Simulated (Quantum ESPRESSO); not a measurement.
# LiO (Pm-3m) in Quantum ESPRESSO: notebook, part 2 of 3

Quantum ESPRESSO 7.5.

## Step 3: Phonons, LDA

File pw.in:

```
&CONTROL
  calculation = 'scf'
  prefix = 'pwscf'
  outdir = './tmp'
  pseudo_dir = './pseudo'
  tprnfor = .true.
  tstress = .true.
  disk_io = 'low'
/
&SYSTEM
  ibrav = 0
  A = 2.538121
  nat = 2
  ntyp = 2
  ecutwfc = 84
  nbnd = 10
  occupations = 'smearing'
  smearing = 'mv'
  degauss = 0.01469973
/
&ELECTRONS
  conv_thr = 4d-10
  electron_maxstep = 120
  mixing_beta = 0.5
/
ATOMIC_SPECIES
O     15.9990 O.upf
Li     6.9400 Li.upf
CELL_PARAMETERS alat
   1.0000000000    0.0000000000    0.0000000000
   0.0000000000    1.0000000000    0.0000000000
   0.0000000000    0.0000000000    1.0000000000
ATOMIC_POSITIONS alat
O      0.0000000000    0.0000000000    0.0000000000
Li     0.5000000000    0.5000000000    0.5000000000
K_POINTS automatic
10 10 10 0 0 0
```

File scf2.in:

```
&CONTROL
  calculation = 'scf'
  prefix = 'pwscf'
  outdir = './tmp'
  pseudo_dir = './pseudo'
  tprnfor = .true.
  tstress = .true.
  disk_io = 'low'
/
&SYSTEM
  ibrav = 0
  A = 2.538121
  nat = 2
  ntyp = 2
  ecutwfc = 84
  nbnd = 10
  occupations = 'smearing'
  smearing = 'mv'
  degauss = 0.01469973
/
&ELECTRONS
  conv_thr = 1d-13
  electron_maxstep = 120
  mixing_beta = 0.5
  startingpot = 'file'
  startingwfc = 'file'
/
ATOMIC_SPECIES
O     15.9990 O.upf
Li     6.9400 Li.upf
CELL_PARAMETERS alat
   1.0000000000    0.0000000000    0.0000000000
   0.0000000000    1.0000000000    0.0000000000
   0.0000000000    0.0000000000    1.0000000000
ATOMIC_POSITIONS alat
O      0.0000000000    0.0000000000    0.0000000000
Li     0.5000000000    0.5000000000    0.5000000000
K_POINTS automatic
10 10 10 0 0 0
```

File ph.in:

```
phonons of LiO
&INPUTPH
  prefix = 'pwscf'
  outdir = './tmp'
  tr2_ph = 1d-16
  fildyn = 'dyn'
  niter_ph = 60
  alpha_mix(1) = 0.4
/
0.5000000000 0.5000000000 0.0000000000
```

Potentials or basis: PseudoDojo 0.4.1 SR LDA standard.

Started as:

```console
$ OMP_NUM_THREADS=1 pw.x -in pw.in > pw.out
$ OMP_NUM_THREADS=1 pw.x -in scf2.in > scf2.out
$ OMP_NUM_THREADS=1 ph.x -in ph.in > ph.out
```

pw.out:

```text
This program is part of the open-source Quantum ESPRESSO suite
     for quantum simulation of materials; please cite
[... 9 lines left out ...]
     --------------------
     sticks:   dense  smooth     PW     G-vecs:    dense   smooth      PW
     Sum         609     609    193                11459    11459    2007

     Using Slab Decomposition

     bravais-lattice index     =            0
     lattice parameter (alat)  =       4.7964  a.u.
     unit-cell volume          =     110.3401 (a.u.)^3
     number of atoms/cell      =            2
     number of atomic types    =            2
     number of electrons       =         9.00
     number of Kohn-Sham states=           10
     kinetic-energy cutoff     =      84.0000  Ry
     charge density cutoff     =     336.0000  Ry
     scf convergence threshold =      4.0E-10
     mixing beta               =       0.5000
     number of iterations used =            8  plain     mixing
     Exchange-correlation= SLA  PW   NOGX NOGC
                           (   1   4   0   0   0   0   0)

     celldm(1)=   4.796354  celldm(2)=   0.000000  celldm(3)=   0.000000
     celldm(4)=   0.000000  celldm(5)=   0.000000  celldm(6)=   0.000000

     crystal axes: (cart. coord. in units of alat)
               a(1) = (   1.000000   0.000000   0.000000 )
               a(2) = (   0.000000   1.000000   0.000000 )
               a(3) = (   0.000000   0.000000   1.000000 )

     reciprocal axes: (cart. coord. in units 2 pi/alat)
               b(1) = (  1.000000  0.000000  0.000000 )
               b(2) = (  0.000000  1.000000  0.000000 )
               b(3) = (  0.000000  0.000000  1.000000 )

[... 93 lines left out ...]

     Initial potential from superposition of free atoms

     starting charge       8.9953, renormalised to       9.0000
     Starting wfcs are    6 randomized atomic wfcs +    4 random wfcs

     Self-consistent Calculation

     iteration #  1     ecut=    84.00 Ry     beta= 0.50
     Davidson diagonalization with overlap
     ethr =  1.00E-02,  avg # of iterations =  5.3

     Threshold (ethr) on eigenvalues was too large:
     Diagonalizing with lowered threshold

     Davidson diagonalization with overlap
     ethr =  3.96E-04,  avg # of iterations =  1.2

     total energy              =     -47.22397179 Ry
     estimated scf accuracy    <       0.03517483 Ry
[... 43 lines left out ...]
     iteration #  8     ecut=    84.00 Ry     beta= 0.50
     Davidson diagonalization with overlap
     ethr =  5.96E-12,  avg # of iterations =  2.0

     End of self-consistent calculation

          k = 0.0000 0.0000 0.0000 (  1365 PWs)   bands (ev):

   -39.0334 -14.1441   2.9190   2.9190   2.9190  11.7099  20.0135  20.0135
    23.4221  23.4221
[... 268 lines left out ...]
   -38.8801 -11.5004   0.6286   0.6286   1.0647  12.7046  12.9181  12.9181
    27.2429  27.6006

          k =-0.5000-0.5000-0.5000 (  1472 PWs)   bands (ev):

   -38.8757 -11.4103   0.7905   0.7905   0.7905  12.5183  12.5183  12.5183
    27.7621  27.7622

     the Fermi energy is     3.1134 ev

!    total energy              =     -47.23185894 Ry
     estimated scf accuracy    <          3.1E-12 Ry
     smearing contrib. (-TS)   =      -0.00023638 Ry
     internal energy E=F+TS    =     -47.23162256 Ry

     The total energy is F=E-TS. E is the sum of the following terms:
     one-electron contribution =     -12.68206860 Ry
     hartree contribution      =       9.37015507 Ry
     xc contribution           =     -11.28073038 Ry
     ewald contribution        =     -32.63897865 Ry

     convergence has been achieved in   8 iterations

     Forces acting on atoms (cartesian axes, Ry/au):

     atom    1 type  1   force =     0.00000000    0.00000000    0.00000000
     atom    2 type  2   force =     0.00000000    0.00000000    0.00000000

     Total force =     0.000000     Total SCF correction =     0.000000

     Computing stress (Cartesian axis) and pressure

          total   stress  (Ry/bohr**3)                   (kbar)     P=     -129.26
  -0.00087866   0.00000000   0.00000000         -129.26        0.00        0.00
   0.00000000  -0.00087866   0.00000000            0.00     -129.26        0.00
   0.00000000   0.00000000  -0.00087866            0.00        0.00     -129.26

=------------------------------------------------------------------------------=
   JOB DONE.
=------------------------------------------------------------------------------=
```

scf2.out:

```text
This program is part of the open-source Quantum ESPRESSO suite
     for quantum simulation of materials; please cite
[... 9 lines left out ...]
     --------------------
     sticks:   dense  smooth     PW     G-vecs:    dense   smooth      PW
     Sum         609     609    193                11459    11459    2007
[... 462 lines left out ...]
  -0.00087864   0.00000000   0.00000000         -129.25        0.00        0.00
   0.00000000  -0.00087864   0.00000000            0.00     -129.25        0.00
   0.00000000   0.00000000  -0.00087864            0.00        0.00     -129.25

=------------------------------------------------------------------------------=
   JOB DONE.
=------------------------------------------------------------------------------=
```

ph.out:

```text
This program is part of the open-source Quantum ESPRESSO suite
     for quantum simulation of materials; please cite
         "P. Giannozzi et al., J. Phys.:Condens. Matter 21 395502 (2009);
         "P. Giannozzi et al., J. Phys.:Condens. Matter 29 465901 (2017);
         "P. Giannozzi et al., J. Chem. Phys. 152 154105 (2020);
     in publications or presentations arising from this work. More details at

     IMPORTANT: XC functional enforced from input :
[... 341 lines left out ...]
     freq (   5-   6) =        414.2  [cm-1]   --> E_u  X_5' M_5'

     INITIALIZATION:

     DYNAMICAL MATRIX:

      Additional routines

=------------------------------------------------------------------------------=
   JOB DONE.
=------------------------------------------------------------------------------=
```

Wall time 2.9 min (1 thread of Intel Xeon 6975P-C (Granite Rapids), shared host); peak memory 0.09 GiB.

Results:

```
Free energy                                 : -642.6222 eV
Pressure after relaxing                     : -12.9 GPa
Band gap on the k mesh                      : none (metal or under the smearing width)
Highest phonon frequency at the q point run : 414 cm⁻¹
```

Levels at points of the mesh, in eV from the Fermi level:
| k point | band 2 | band 3 | band 4 | band 5 | band 6 | band 7 | band 8 | band 9 |
| --- | --- | --- | --- | --- | --- | --- | --- | --- |
| (0.00, 0.00, 0.00) | -17.26 | -0.19 | -0.19 | -0.19 | 8.60 | 16.90 | 16.90 | 20.31 |
| (0.00, 0.00, -0.50) | -16.41 | -4.24 | 0.39 | 0.39 | 9.30 | 14.48 | 18.82 | 18.82 |
| (0.00, -0.50, -0.50) | -15.36 | -3.73 | -3.73 | 0.79 | 11.74 | 13.64 | 13.64 | 19.33 |
| (-0.50, -0.50, -0.50) | -14.52 | -2.32 | -2.32 | -2.32 | 9.40 | 9.40 | 9.40 | 24.65 |

Phonon frequencies in cm⁻¹ (negative: imaginary):
| q point | frequencies |
| --- | --- |
| (0.500, 0.500, 0.000) | 108 240 281 281 414 414 |

Phonon modes at q = (0.500, 0.500, 0.000) in reciprocal lattice units:
```
mode  symmetry  cm⁻¹
   1      B_1u   108
   2      A_2u   240
   3       E_u   281
   4       E_u   281
   5       E_u   414
   6       E_u   414
```

Caveat: the mesh is thin for the phonons of a metal; the cell is more than 3 GPa from zero pressure, which shifts response properties; an odd number of electrons without spin polarisation forces a metal; a magnetic or distorted state may lie lower.

## Step 4: Phonons, LDA

pw.in is that of step 3.

scf2.in is that of step 3.

ph.in: that of step 3 with these lines changed.

```diff
@@ -9,2 +9,2 @@
 /
-0.5000000000 0.5000000000 0.0000000000
+0.5000000000 0.5000000000 0.5000000000
```

Potentials or basis: PseudoDojo 0.4.1 SR LDA standard.

Started as:

```console
$ OMP_NUM_THREADS=1 pw.x -in pw.in > pw.out
$ OMP_NUM_THREADS=1 pw.x -in scf2.in > scf2.out
$ OMP_NUM_THREADS=1 ph.x -in ph.in > ph.out
```

pw.out:

```text
This program is part of the open-source Quantum ESPRESSO suite
     for quantum simulation of materials; please cite
[... 9 lines left out ...]
     --------------------
     sticks:   dense  smooth     PW     G-vecs:    dense   smooth      PW
     Sum         609     609    193                11459    11459    2007

     Using Slab Decomposition

     bravais-lattice index     =            0
     lattice parameter (alat)  =       4.7964  a.u.
     unit-cell volume          =     110.3401 (a.u.)^3
     number of atoms/cell      =            2
     number of atomic types    =            2
     number of electrons       =         9.00
     number of Kohn-Sham states=           10
     kinetic-energy cutoff     =      84.0000  Ry
     charge density cutoff     =     336.0000  Ry
     scf convergence threshold =      4.0E-10
     mixing beta               =       0.5000
     number of iterations used =            8  plain     mixing
     Exchange-correlation= SLA  PW   NOGX NOGC
                           (   1   4   0   0   0   0   0)

     celldm(1)=   4.796354  celldm(2)=   0.000000  celldm(3)=   0.000000
     celldm(4)=   0.000000  celldm(5)=   0.000000  celldm(6)=   0.000000

     crystal axes: (cart. coord. in units of alat)
               a(1) = (   1.000000   0.000000   0.000000 )
               a(2) = (   0.000000   1.000000   0.000000 )
               a(3) = (   0.000000   0.000000   1.000000 )

     reciprocal axes: (cart. coord. in units 2 pi/alat)
               b(1) = (  1.000000  0.000000  0.000000 )
               b(2) = (  0.000000  1.000000  0.000000 )
               b(3) = (  0.000000  0.000000  1.000000 )

     PseudoPot. # 1 for O  read from file:
     O.upf
     Pseudo is Norm-conserving + core correction, Zval =  6.0
     Generated using ONCVPSP code by D. R. Hamann
     Using radial grid of  926 points,  5 beta functions with:
                l(1) =   0
                l(2) =   0
                l(3) =   1
                l(4) =   1
                l(5) =   2

     PseudoPot. # 2 for Li read from file:
     Li.upf
     Pseudo is Norm-conserving, Zval =  3.0
     Generated using ONCVPSP code by D. R. Hamann
     Using radial grid of 1944 points,  4 beta functions with:
                l(1) =   0
                l(2) =   0
                l(3) =   1
                l(4) =   1

     atomic species   valence    mass     pseudopotential
     O                 6.00    15.99900     O ( 1.00)
     Li                3.00     6.94000     Li( 1.00)

     48 Sym. Ops., with inversion, found

   Cartesian axes

     site n.     atom                  positions (alat units)
         1        O      tau(   1) = (   0.0000000   0.0000000   0.0000000  )
         2        Li     tau(   2) = (   0.5000000   0.5000000   0.5000000  )

     number of k points=    56  Marzari-Vanderbilt smearing, width (Ry)=  0.0147
                       cart. coord. in units 2pi/alat
        k(    1) = (   0.0000000   0.0000000   0.0000000), wk =   0.0020000
        k(    2) = (   0.0000000   0.0000000   0.1000000), wk =   0.0120000
        k(    3) = (   0.0000000   0.0000000   0.2000000), wk =   0.0120000
        k(    4) = (   0.0000000   0.0000000   0.3000000), wk =   0.0120000
        k(    5) = (   0.0000000   0.0000000   0.4000000), wk =   0.0120000
        k(    6) = (   0.0000000   0.0000000  -0.5000000), wk =   0.0060000
[... 48 lines left out ...]
        k(   55) = (   0.4000000  -0.5000000  -0.5000000), wk =   0.0120000
        k(   56) = (  -0.5000000  -0.5000000  -0.5000000), wk =   0.0020000

     Dense  grid:    11459 G-vectors     FFT dimensions: (  27,  27,  27)

     Initial potential from superposition of free atoms

     starting charge       8.9953, renormalised to       9.0000
     Starting wfcs are    6 randomized atomic wfcs +    4 random wfcs

     Self-consistent Calculation

     iteration #  1     ecut=    84.00 Ry     beta= 0.50
     Davidson diagonalization with overlap
     ethr =  1.00E-02,  avg # of iterations =  5.3

     Threshold (ethr) on eigenvalues was too large:
     Diagonalizing with lowered threshold

     Davidson diagonalization with overlap
     ethr =  3.96E-04,  avg # of iterations =  1.2

     total energy              =     -47.22397179 Ry
     estimated scf accuracy    <       0.03517483 Ry

     iteration #  2     ecut=    84.00 Ry     beta= 0.50
     Davidson diagonalization with overlap
     ethr =  3.91E-04,  avg # of iterations =  1.6
[... 36 lines left out ...]
     total energy              =     -47.23185894 Ry
     estimated scf accuracy    <          5.4E-10 Ry

     iteration #  8     ecut=    84.00 Ry     beta= 0.50
     Davidson diagonalization with overlap
     ethr =  5.96E-12,  avg # of iterations =  2.0

     End of self-consistent calculation

          k = 0.0000 0.0000 0.0000 (  1365 PWs)   bands (ev):

   -39.0334 -14.1441   2.9190   2.9190   2.9190  11.7099  20.0135  20.0135
    23.4221  23.4221

          k = 0.0000 0.0000 0.1000 (  1394 PWs)   bands (ev):

   -39.0276 -14.0728   2.4400   2.9717   2.9717  11.9209  19.2693  20.2445
    23.3042  23.3042
[... 83 lines left out ...]
   -38.9308 -12.4770  -0.3381  -0.3105   3.8261  15.4757  15.9605  16.8954
    23.5568  24.6019

          k = 0.0000 0.4000-0.5000 (  1436 PWs)   bands (ev):

   -38.9258 -12.3634  -0.6651  -0.2710   3.8681  15.1846  16.2256  16.9037
    23.0390  25.0569

          k = 0.0000-0.5000-0.5000 (  1452 PWs)   bands (ev):

   -38.9209 -12.2469  -0.6130  -0.6130   3.9080  14.8570  16.7491  16.7491
    22.4392  25.8337

          k = 0.1000 0.1000 0.1000 (  1421 PWs)   bands (ev):

   -39.0162 -13.9266   2.5137   2.5598   2.5598  12.4056  19.1737  19.1737
    23.0038  25.4159

          k = 0.1000 0.1000 0.2000 (  1427 PWs)   bands (ev):
[... 56 lines left out ...]
   -38.9264 -12.4022  -0.2289  -0.2199   3.4691  15.2199  15.7683  16.5222
    23.8309  24.8764

          k = 0.1000 0.4000-0.5000 (  1434 PWs)   bands (ev):

   -38.9215 -12.2901  -0.5598  -0.1648   3.5231  14.9132  15.9686  16.4793
    23.4576  25.2921

          k = 0.1000-0.5000-0.5000 (  1436 PWs)   bands (ev):

   -38.9166 -12.1757  -0.5004  -0.5004   3.5751  14.5838  16.3324  16.3324
    22.9550  26.0699

          k = 0.2000 0.2000 0.2000 (  1430 PWs)   bands (ev):

   -38.9735 -13.3020   1.5652   1.8043   1.8043  14.0255  17.6563  17.6563
    22.7306  27.8341

          k = 0.2000 0.2000 0.3000 (  1433 PWs)   bands (ev):
[... 31 lines left out ...]
   -38.9148 -12.1981   0.0278   0.0731   2.5905  14.5740  15.1894  15.5434
    24.6081  25.5974

          k = 0.2000 0.4000-0.5000 (  1436 PWs)   bands (ev):

   -38.9101 -12.0904  -0.2691   0.1280   2.6714  14.2591  15.2045  15.4168
    24.6018  25.8438

          k = 0.2000-0.5000-0.5000 (  1436 PWs)   bands (ev):

   -38.9053 -11.9816  -0.1883  -0.1883   2.7499  13.9316  15.2590  15.2590
    24.2822  26.6186

          k = 0.3000 0.3000 0.3000 (  1439 PWs)   bands (ev):

   -38.9250 -12.4336   0.7433   1.1657   1.1657  14.8815  15.4356  15.4356
    23.8748  27.4848

          k = 0.3000 0.3000 0.4000 (  1446 PWs)   bands (ev):
[... 11 lines left out ...]
   -38.9005 -11.9270   0.3564   0.4848   1.5873  13.8569  14.3342  14.3569
    25.5190  26.6724

          k = 0.3000 0.4000-0.5000 (  1440 PWs)   bands (ev):

   -38.8959 -11.8254   0.1258   0.5235   1.6952  13.5353  14.1595  14.1692
    26.0678  26.4858

          k = 0.3000-0.5000-0.5000 (  1436 PWs)   bands (ev):

   -38.8914 -11.7246   0.2391   0.2391   1.7979  13.2214  13.9602  13.9602
    25.9089  27.1938

          k = 0.4000 0.4000 0.4000 (  1445 PWs)   bands (ev):

   -38.8889 -11.6895   0.6070   0.8579   0.8579  13.3515  13.3515  13.6096
    26.3536  27.5909

          k = 0.4000 0.4000-0.5000 (  1428 PWs)   bands (ev):

   -38.8844 -11.5937   0.4819   0.8137   1.0122  12.9727  13.2166  13.2679
    27.1124  27.1863

          k = 0.4000-0.5000-0.5000 (  1432 PWs)   bands (ev):

   -38.8801 -11.5004   0.6286   0.6286   1.0647  12.7046  12.9181  12.9181
    27.2429  27.6006

          k =-0.5000-0.5000-0.5000 (  1472 PWs)   bands (ev):

   -38.8757 -11.4103   0.7905   0.7905   0.7905  12.5183  12.5183  12.5183
    27.7621  27.7622

     the Fermi energy is     3.1134 ev

!    total energy              =     -47.23185894 Ry
     estimated scf accuracy    <          3.1E-12 Ry
     smearing contrib. (-TS)   =      -0.00023638 Ry
     internal energy E=F+TS    =     -47.23162256 Ry

     The total energy is F=E-TS. E is the sum of the following terms:
     one-electron contribution =     -12.68206860 Ry
     hartree contribution      =       9.37015507 Ry
     xc contribution           =     -11.28073038 Ry
     ewald contribution        =     -32.63897865 Ry

     convergence has been achieved in   8 iterations

     Forces acting on atoms (cartesian axes, Ry/au):

     atom    1 type  1   force =     0.00000000    0.00000000    0.00000000
     atom    2 type  2   force =     0.00000000    0.00000000    0.00000000

     Total force =     0.000000     Total SCF correction =     0.000000

     Computing stress (Cartesian axis) and pressure

          total   stress  (Ry/bohr**3)                   (kbar)     P=     -129.26
  -0.00087866   0.00000000   0.00000000         -129.26        0.00        0.00
   0.00000000  -0.00087866   0.00000000            0.00     -129.26        0.00
   0.00000000   0.00000000  -0.00087866            0.00        0.00     -129.26

=------------------------------------------------------------------------------=
   JOB DONE.
=------------------------------------------------------------------------------=
```

Run time: 79 s. Hardware: 1 thread of Intel Xeon 6975P-C (Granite Rapids), shared host; peak memory 0.09 GiB.

What came out:

- Free energy: -642.6222 eV
- Pressure after relaxing: -12.9 GPa
- Band gap on the k mesh: none (metal or under the smearing width)
- Highest phonon frequency at the q point run: 355 cm⁻¹

Levels at points of the mesh, in eV from the Fermi level:
| k point | band 1 | band 2 | band 3 | band 4 | band 5 | band 6 | band 7 | band 8 | band 9 | band 10 |
| --- | --- | --- | --- | --- | --- | --- | --- | --- | --- | --- |
| (0.00, 0.00, 0.00) | -42.15 | -17.26 | -0.19 | -0.19 | -0.19 | 8.60 | 16.90 | 16.90 | 20.31 | 20.31 |
| (0.00, 0.00, -0.50) | -42.09 | -16.41 | -4.24 | 0.39 | 0.39 | 9.30 | 14.48 | 18.82 | 18.82 | 22.01 |
| (0.00, -0.50, -0.50) | -42.03 | -15.36 | -3.73 | -3.73 | 0.79 | 11.74 | 13.64 | 13.64 | 19.33 | 22.72 |
| (-0.50, -0.50, -0.50) | -41.99 | -14.52 | -2.32 | -2.32 | -2.32 | 9.40 | 9.40 | 9.40 | 24.65 | 24.65 |

Phonon frequencies in cm⁻¹ (negative: imaginary):
```tsv
q point	frequencies
(0.500, 0.500, 0.500)	316 316 316 355 355 355
```

Phonon modes at q = (0.500, 0.500, 0.500) in reciprocal lattice units:
| mode | symmetry | cm⁻¹ |
| --- | --- | --- |
| 1 | T_1u | 316 |
| 2 | T_1u | 316 |
| 3 | T_1u | 316 |
| 4 | T_2g | 355 |
| 5 | T_2g | 355 |
| 6 | T_2g | 355 |

Caveat: the mesh is thin for the phonons of a metal; the cell is more than 3 GPa from zero pressure, which shifts response properties; an odd number of electrons without spin polarisation forces a metal; a magnetic or distorted state may lie lower.

[end of part 2 of 3]
